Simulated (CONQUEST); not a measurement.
# SnS (Pnma) in CONQUEST: a series of runs

One crystal, SnS, is run at these levels: PBE; tasks: equation of state.

All numbers are computed with CONQUEST 1.3; they aren't measurements. Logs are shortened: lines on timing, memory, paths and dates and some standing lists are left out, and cuts for length are marked.

### 1 The structure

It takes space group Pnma (No. 62, orthorhombic). The conventional cell has a = 11.200 Å, b = 3.987 Å, c = 4.334 Å, α = 90.00°, β = 90.00°, γ = 90.00°. Sn (site symmetry m) is surrounded by 3 S at 2.63 to 2.67 Å. Around S (site symmetry m) lie 3 Sn at 2.63 to 2.67 Å.

### 2 Equation of state, PBE, 22.74 Å³/atom (volume scaled by 0.94)

Conquest_input

```
IO.Title SnS
IO.Coordinates coords.dat
IO.FractionalAtomicCoords T
IO.Iprint 2
IO.Iprint_init 1
General.NumberOfSpecies 2
General.PseudopotentialType hamann
AtomMove.TypeOfRun static
AtomMove.FullStress T
Grid.PointsAlongX 40
Grid.PointsAlongY 48
Grid.PointsAlongZ 108
DM.SolutionMethod diagon
Diag.MPMesh T
Diag.GammaCentred T
Diag.MPMeshX 7
Diag.MPMeshY 6
Diag.MPMeshZ 3
Diag.kT 0.00183747
minE.SCTolerance 1e-6
SC.MaxIters 100
IO.AtomChargeOutput T
%block ChemicalSpeciesLabel
1 118.710 Sn
2 32.070 S
%endblock
```

coords.dat

```
    7.3805329008     0.0000000000     0.0000000000
    0.0000000000     8.0228817639     0.0000000000
    0.0000000000     0.0000000000    20.7328739627
8
  0.7500000000   0.8802000000   0.8806000000 1 T T T
  0.2500000000   0.3802000000   0.6194000000 1 T T T
  0.7500000000   0.6198000000   0.3806000000 1 T T T
  0.2500000000   0.1198000000   0.1194000000 1 T T T
  0.7500000000   0.5207000000   0.1492000000 2 T T T
  0.2500000000   0.0207000000   0.3508000000 2 T T T
  0.7500000000   0.9793000000   0.6492000000 2 T T T
  0.2500000000   0.4793000000   0.8508000000 2 T T T
```

Potentials or basis: PseudoDojo NC PBE, SZP, grid of 40 × 48 × 108 points.

The run is started by

```sh
$ Conquest
```

Output:

```text
Simulation cell dimensions:     7.3805 a0 x     8.0229 a0 x    20.7329 a0

      Atomic coordinates (a0)
         Atom         X         Y         Z  Species
            1    5.5354    7.0617   18.2574        1
            2    1.8451    3.0503   12.8419        1
            3    5.5354    4.9726    7.8909        1
            4    1.8451    0.9611    2.4755        1
            5    5.5354    4.1775    3.0933        2
            6    1.8451    0.1661    7.2731        2
            7    5.5354    7.8568   13.4598        2
            8    1.8451    3.8454   17.6395        2

         Monkhorst-Pack mesh:   7 x   6 x   3 gamma-centred
        This calculation includes non-local pseudopotentials,
         with a maximum core radius of      7.58370955

    Job title: SnS
    Job to be run: static calculation

    Ground state search:
      Support functions represented with PAO basis
      1:1 PAO to SF mapping
      Non-spin-polarised electrons
      Solving for the K matrix using diagonalisation
      Using Fermi-Dirac smearing

    Integration grid size:     40 x   48 x  108

    Integration grid spacing:  0.185 a0 x 0.167 a0 x 0.192 a0

    Number of species:  2
    --------------------------------------------------------
    |   #  mass (au)  Charge (e)  SF Rad (a0)  NSF  Label  |
    --------------------------------------------------------
    |   1    118.710      14.000        7.871   14  Sn     |
    |   2     32.070       6.000        6.335    9  S      |
    --------------------------------------------------------
          SCF tolerance:                 0.00000100
          SCF iterations:               100

    The functional used will be GGA PBE96

           radial cut-off to be used is taken to be max PAO cut-off radius for this species:    7.583710

           greatest ang. mom. for making density from PAOs:  2

           radial cut-off to be used is taken to be max PAO cut-off radius for this species:    6.083497

           greatest ang. mom. for making density from PAOs:  2
    Minimum blocs/proc is     3240. Maximum blocs/proc is     3240
    set_atom_dens: In set_atomic_density, electrons :      80.000000000000
 matrix_size & matrix_size_padH =           92          92

    Screened ion int: energy:    -269.120863114026 Ha

    new_SC_potl: Starting.  Tolerance:  0.10000E-05

    PulayMixSC: Starting Pulay mixing, A_up =  0.500 A_dn =  0.500
    PulayMixSC: Spin non-polarised calculation.
          Harris-Foulkes Energy            :      -359.437484244335849 Ha
          GroundState Energy (E-(1/2)TS)   :      -359.437484321725776 Ha
          Free Energy (E-TS)               :      -359.437484399115760 Ha
          DFT Total Energy                 :      -359.314968313069471 Ha
          Total number of electrons        :        80.000000000001663
    PulayMixSC: Pulay iteration     1 residual:              0.15953E-02
          Harris-Foulkes Energy            :      -359.383046774616673 Ha
          GroundState Energy (E-(1/2)TS)   :      -359.383047627773578 Ha
          Free Energy (E-TS)               :      -359.383048480930483 Ha
          DFT Total Energy                 :      -359.374684291184053 Ha
          Total number of electrons        :        80.000043831278859
    PulayMixSC: Pulay iteration     2 residual:              0.57620E-03
          Harris-Foulkes Energy            :      -359.379666301304098 Ha
          GroundState Energy (E-(1/2)TS)   :      -359.379666751541379 Ha
          Free Energy (E-TS)               :      -359.379667201778716 Ha
          DFT Total Energy                 :      -359.379003776179388 Ha
          Total number of electrons        :        80.000065999787154
    PulayMixSC: Pulay iteration     3 residual:              0.21116E-03
          Harris-Foulkes Energy            :      -359.379416587319952 Ha
          GroundState Energy (E-(1/2)TS)   :      -359.379417112038084 Ha
          Free Energy (E-TS)               :      -359.379417636756216 Ha
          DFT Total Energy                 :      -359.379130305895330 Ha
          Total number of electrons        :        80.000084969297916
    PulayMixSC: Pulay iteration     4 residual:              0.87334E-04
          Harris-Foulkes Energy            :      -359.379326783722661 Ha
          GroundState Energy (E-(1/2)TS)   :      -359.379327282476879 Ha
          Free Energy (E-TS)               :      -359.379327781231098 Ha
          DFT Total Energy                 :      -359.379310469564246 Ha
          Total number of electrons        :        80.000090574139364
    PulayMixSC: Pulay iteration     5 residual:              0.21516E-04
          Harris-Foulkes Energy            :      -359.379320944720916 Ha
          GroundState Energy (E-(1/2)TS)   :      -359.379321435512907 Ha
          Free Energy (E-TS)               :      -359.379321926304897 Ha
          DFT Total Energy                 :      -359.379320642975642 Ha
          Total number of electrons        :        80.000092757961525
    PulayMixSC: Pulay iteration     6 residual:              0.33494E-05
          Harris-Foulkes Energy            :      -359.379320516198050 Ha
          GroundState Energy (E-(1/2)TS)   :      -359.379321010192086 Ha
          Free Energy (E-TS)               :      -359.379321504186123 Ha
          DFT Total Energy                 :      -359.379320470318135 Ha
          Total number of electrons        :        80.000093557879211
    PulayMixSC: Pulay iteration     7 residual:              0.11131E-05
          Harris-Foulkes Energy            :      -359.379320495583329 Ha
          GroundState Energy (E-(1/2)TS)   :      -359.379320990051610 Ha
          Free Energy (E-TS)               :      -359.379321484519892 Ha
          DFT Total Energy                 :      -359.379320494260014 Ha
          Total number of electrons        :        80.000092770692476
    PulayMixSC: Pulay iteration     8 residual:              0.20750E-06
    PulayMixSC: Reached SCF tolerance of  0.20750E-06 after      8 iterations
      | Number of electrons      =        80.000093
      |* band energy as 2Tr[K.H] =       -53.715910258710124 Ha
      |  screened ion-ion energy =      -269.120863114025894 Ha
      |  Ha correction           =         1.871385738061421 Ha
      |  XC correction           =       -38.413938384042723 Ha
      | GS Energy as E-(1/2)TS   =      -359.379320990051610 Ha
      | Free Energy as E-TS      =      -359.379321484519892 Ha
      |* Harris-Foulkes energy   =      -359.379320495583329 Ha
      |* DFT total energy        =      -359.379320494260014 Ha
      |  estimated accuracy      =        -0.000000001323315 Ha

    force: Forces on atoms (Ha/a0)
    force:  Atom   X              Y              Z
    force:     1   0.0000000000   0.0127768998   0.0177890479
    force:     2  -0.0000000000   0.0127768998  -0.0177890479
    force:     3   0.0000000000  -0.0127768998   0.0177890479
    force:     4  -0.0000000000  -0.0127768998  -0.0177890479
    force:     5   0.0000000000   0.0130727695  -0.0124966065
    force:     6   0.0000000000   0.0130727695   0.0124966065
    force:     7   0.0000000000  -0.0130727695  -0.0124966065
    force:     8   0.0000000000  -0.0130727695   0.0124966065

    force: Maximum force :        0.01778905(Ha/a0) on atom         2 in z direction
    force: Force Residual:        0.02008435 Ha/a0
    force: Total stress:        -10.50429429     0.00000000    -0.00000000 GPa
                             0.00000000    -8.55761132    -0.00000000
                            -0.00000000    -0.00000000   -10.54762074
    force: Average pressure:      9.86984212 GPa

    force: Finished force
    get_E_and_F: Change in energy during last step of electronic optimisation:  0.20615E-07

    BIBLIOGRAPHY: Please consider citing the following references in the conquest.bib file

    CONQUEST:         Bowler2002pt, Miyazaki2004, Nakata2020
    Basis:            Bowler2019
    DM:               Bowler:2006xr
    Pseudopotentials: Hamann2013, Bowler2019
    XC functional:    Perdew1996
```

Wall time 50 s (1 thread of Intel Xeon Platinum 8488C (Sapphire Rapids), shared host); peak memory 1 GiB.

What came out:

```yaml
Free_energy: -9779.2095 eV
Pressure: 9.9 GPa
Largest_force: 1.126 eV/Å
Band_gap_on_the_k_mesh: 0.71 eV, indirect (least direct gap 0.93 eV)
Mulliken_charges: Sn +0.40; S -0.40 e
```

Caveat: the atomic basis is small; Mulliken charges move with the basis; spin-orbit coupling is left out, which moves the levels of the heavy elements; an odd mesh through Γ misses points on the zone boundary, where band edges often lie; the basis of atomic orbitals isn't converged, which shifts pressures, moduli and gaps; forces of over 1 eV/Å show positions far from the minimum, so gaps and moduli don't describe the material at rest.

### 3 Equation of state, PBE, 23.22 Å³/atom (volume scaled by 0.96)

Conquest_input is that of step 2.

Changes to coords.dat since step 2:

```diff
@@ -1,4 +1,4 @@
-    7.3805329008     0.0000000000     0.0000000000
-    0.0000000000     8.0228817639     0.0000000000
-    0.0000000000     0.0000000000    20.7328739627
+    7.4325101971     0.0000000000     0.0000000000
+    0.0000000000     8.0793827928     0.0000000000
+    0.0000000000     0.0000000000    20.8788849281
 8
```

Potentials or basis: PseudoDojo NC PBE, SZP, grid of 40 × 48 × 108 points.

The run is started by

```sh
$ Conquest
```

Wall time 50 s (1 thread of Intel Xeon Platinum 8488C (Sapphire Rapids), shared host); peak memory 1 GiB.

Results (log left out):

| Quantity | Value |
| --- | --- |
| Free energy | -9779.4261 eV |
| Pressure | 8.1 GPa |
| Largest force | 0.943 eV/Å |
| Band gap on the k mesh | 0.80 eV, indirect (least direct gap 0.98 eV) |
| Mulliken charges | Sn +0.40; S -0.40 e |

Caveat: the atomic basis is small; Mulliken charges move with the basis; spin-orbit coupling is left out, which moves the levels of the heavy elements; an odd mesh through Γ misses points on the zone boundary, where band edges often lie; the basis of atomic orbitals isn't converged, which shifts pressures, moduli and gaps.

### 4 Equation of state, PBE, 23.71 Å³/atom (volume scaled by 0.98)

Conquest_input is that of step 3.

Changes to coords.dat since step 3:

```diff
@@ -1,4 +1,4 @@
-    7.4325101971     0.0000000000     0.0000000000
-    0.0000000000     8.0793827928     0.0000000000
-    0.0000000000     0.0000000000    20.8788849281
+    7.4837705081     0.0000000000     0.0000000000
+    0.0000000000     8.1351044348     0.0000000000
+    0.0000000000     0.0000000000    21.0228817882
 8
```

The run is started by

```sh
$ Conquest
```

Run time: 49 s. Hardware: 1 thread of Intel Xeon Platinum 8488C (Sapphire Rapids), shared host; peak memory 0.95 GiB.

Results (log left out):

- Free energy: -9779.6008 eV
- Pressure: 6.4 GPa
- Largest force: 0.773 eV/Å
- Band gap on the k mesh: 0.89 eV, indirect (least direct gap 1.04 eV)
- Mulliken charges: Sn +0.40; S -0.40 e

Caveat: the atomic basis is small; Mulliken charges move with the basis; spin-orbit coupling is left out, which moves the levels of the heavy elements; an odd mesh through Γ misses points on the zone boundary, where band edges often lie; the basis of atomic orbitals isn't converged, which shifts pressures, moduli and gaps.

### 5 Equation of state, PBE, 24.19 Å³/atom

Conquest_input is that of step 4.

Changes to coords.dat since step 4:

```diff
@@ -1,4 +1,4 @@
-    7.4837705081     0.0000000000     0.0000000000
-    0.0000000000     8.1351044348     0.0000000000
-    0.0000000000     0.0000000000    21.0228817882
+    7.5343380589     0.0000000000     0.0000000000
+    0.0000000000     8.1900730241     0.0000000000
+    0.0000000000     0.0000000000    21.1649325958
 8
```

The run is started by

```sh
$ Conquest
```

Run time: 48 s. Hardware: 1 thread of Intel Xeon Platinum 8488C (Sapphire Rapids), shared host; peak memory 0.95 GiB.

Results (log left out):

- Free energy: -9779.7374 eV
- Pressure: 4.9 GPa
- Largest force: 0.607 eV/Å
- Band gap on the k mesh: 0.95 eV, indirect (least direct gap 1.09 eV)
- Mulliken charges: Sn +0.39; S -0.39 e

Caveat: the atomic basis is small; Mulliken charges move with the basis; spin-orbit coupling is left out, which moves the levels of the heavy elements; an odd mesh through Γ misses points on the zone boundary, where band edges often lie; the basis of atomic orbitals isn't converged, which shifts pressures, moduli and gaps.

### 6 Equation of state, PBE, 24.68 Å³/atom (volume scaled by 1.02)

Conquest_input is that of step 5.

Changes to coords.dat since step 5:

```diff
@@ -1,4 +1,4 @@
-    7.5343380589     0.0000000000     0.0000000000
-    0.0000000000     8.1900730241     0.0000000000
-    0.0000000000     0.0000000000    21.1649325958
+    7.5842357915     0.0000000000     0.0000000000
+    0.0000000000     8.2443134990     0.0000000000
+    0.0000000000     0.0000000000    21.3051017973
 8
```

Potentials or basis: PseudoDojo NC PBE, SZP, grid of 40 × 48 × 108 points.

The run is started by

```sh
$ Conquest
```

Wall time 47 s (1 thread of Intel Xeon Platinum 8488C (Sapphire Rapids), shared host); peak memory 0.93 GiB.

The run converged. Its results:

```yaml
Free_energy: -9779.8381 eV
Pressure: 3.5 GPa
Largest_force: 0.462 eV/Å
Band_gap_on_the_k_mesh: 1.00 eV, indirect (least direct gap 1.13 eV)
Mulliken_charges: Sn +0.39; S -0.39 e
```

Caveat: the atomic basis is small; Mulliken charges move with the basis; spin-orbit coupling is left out, which moves the levels of the heavy elements; an odd mesh through Γ misses points on the zone boundary, where band edges often lie; the basis of atomic orbitals isn't converged, which shifts pressures, moduli and gaps.

### 7 Equation of state, PBE, 25.16 Å³/atom (volume scaled by 1.04)

Conquest_input is that of step 6.

Changes to coords.dat since step 6:

```diff
@@ -1,4 +1,4 @@
-    7.5842357915     0.0000000000     0.0000000000
-    0.0000000000     8.2443134990     0.0000000000
-    0.0000000000     0.0000000000    21.3051017973
+    7.6334854559     0.0000000000     0.0000000000
+    0.0000000000     8.2978495025     0.0000000000
+    0.0000000000     0.0000000000    21.4434504907
 8
```

The run is started by

```sh
$ Conquest
```

Wall time 48 s (1 thread of Intel Xeon Platinum 8488C (Sapphire Rapids), shared host); peak memory 0.93 GiB.

The run converged. Its results:

```yaml
Free_energy: -9779.9085 eV
Pressure: 2.3 GPa
Largest_force: 0.379 eV/Å
Band_gap_on_the_k_mesh: 1.05 eV, indirect (least direct gap 1.18 eV)
Mulliken_charges: Sn +0.39; S -0.39 e
```

Caveat: the atomic basis is small; Mulliken charges move with the basis; spin-orbit coupling is left out, which moves the levels of the heavy elements; an odd mesh through Γ misses points on the zone boundary, where band edges often lie; the basis of atomic orbitals isn't converged, which shifts pressures, moduli and gaps.

### 8 Equation of state, PBE, 25.64 Å³/atom (volume scaled by 1.06)

Conquest_input is that of step 7.

Changes to coords.dat since step 7:

```diff
@@ -1,4 +1,4 @@
-    7.6334854559     0.0000000000     0.0000000000
-    0.0000000000     8.2978495025     0.0000000000
-    0.0000000000     0.0000000000    21.4434504907
+    7.6821076933     0.0000000000     0.0000000000
+    0.0000000000     8.3507034720     0.0000000000
+    0.0000000000     0.0000000000    21.5800366603
 8
```

The run is started by

```sh
$ Conquest
```

Run time: 45 s. Hardware: 1 thread of Intel Xeon Platinum 8488C (Sapphire Rapids), shared host; peak memory 0.89 GiB.

It converged, with:

```yaml
Free_energy: -9779.9510 eV
Pressure: 1.2 GPa
Largest_force: 0.286 eV/Å
Band_gap_on_the_k_mesh: 1.09 eV, indirect (least direct gap 1.22 eV)
Mulliken_charges: Sn +0.38; S -0.38 e
```

Caveat: the atomic basis is small; Mulliken charges move with the basis; spin-orbit coupling is left out, which moves the levels of the heavy elements; an odd mesh through Γ misses points on the zone boundary, where band edges often lie; the basis of atomic orbitals isn't converged, which shifts pressures, moduli and gaps.

### 9 Equation of state, PBE

Potentials or basis: PseudoDojo NC PBE, SZP, grid of 40 × 48 × 108 points.

No new run: the results of the series are fitted here.

What came out:

```yaml
Equilibrium_volume: "26.23 Å³/atom (rough: see the caveat)"
Bulk_modulus_at_fixed_shape_and_positions: 50 GPa (rough)
```

Energy against volume, from the lowest point:
```csv
volume (Å³/atom),energy (meV/atom)
22.740,92.69
23.224,65.62
23.708,43.78
24.192,26.70
24.675,14.12
25.159,5.31
25.643,0.00
```

Caveat: the minimum lies near or beyond the end of the volumes run; the atomic basis is small; the cell was scaled at fixed shape and fractional positions, which overstates the stiffness of a crystal with free parameters, most of all of layers and chains; the basis of atomic orbitals isn't converged, which shifts pressures, moduli and gaps.
